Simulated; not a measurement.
SrMn2As2:

```
Sr As Mn
1.0
     4.07631    0.00000    0.00000
    -2.03815    3.53019    0.00000
     0.00000    0.00000    7.35147
Sr As Mn
1 2 2
Cartesian
  0.0000 0.0000 0.0000
  0.0000 2.3535 2.0734
  2.0382 1.1767 5.2780
  0.0000 2.3535 4.5014
  2.0382 1.1767 2.8500
```

The cell is a database's computed one.

Base run:

```yaml
Program: an electronic-structure code
Functional: PBE
Potentials_or_basis: built-in PAW
Cutoff: "420 eV (not typed: the program's choice for these potentials)"
k_mesh: 8 × 8 × 4
Occupations: fermi-dirac, width 0.05 eV
Spin: no spin polarisation
```

Its results: band gap on the k mesh none (metal or under the smearing width); pressure -7.7 GPa; largest force 1.230 eV/Å.

Problem. The run is repeated on the same cell with these changes: spin from no spin polarisation to collinear spin, random start. What comes out?

Solution. Band gap on the k mesh none (metal or under the smearing width); pressure 3.3 GPa; net moment 0.00 μB per cell; site moments Sr +0.00; As +0.02, -0.02; Mn +3.32, -3.32 μB; largest force 0.265 eV/Å.

Caveats: forces of over 1 eV/Å show positions far from the minimum, so gaps and moduli don't describe the material at rest (some runs); the starting moments weren't kept (some runs).

Time and hardware: of two timed runs behind this (PBE single point; inputs of 5 atoms), the shorter needed 4.1 s of wall time and the longer 38 s, on 2 threads of Arm Neoverse V2. Launch command: `dft run input.yaml --threads 2 --pin off --max-ram 5632MiB --backend cpu --events-out ev --progress --plain --runs-dir out`. The hosts were shared, and the program was a development build.
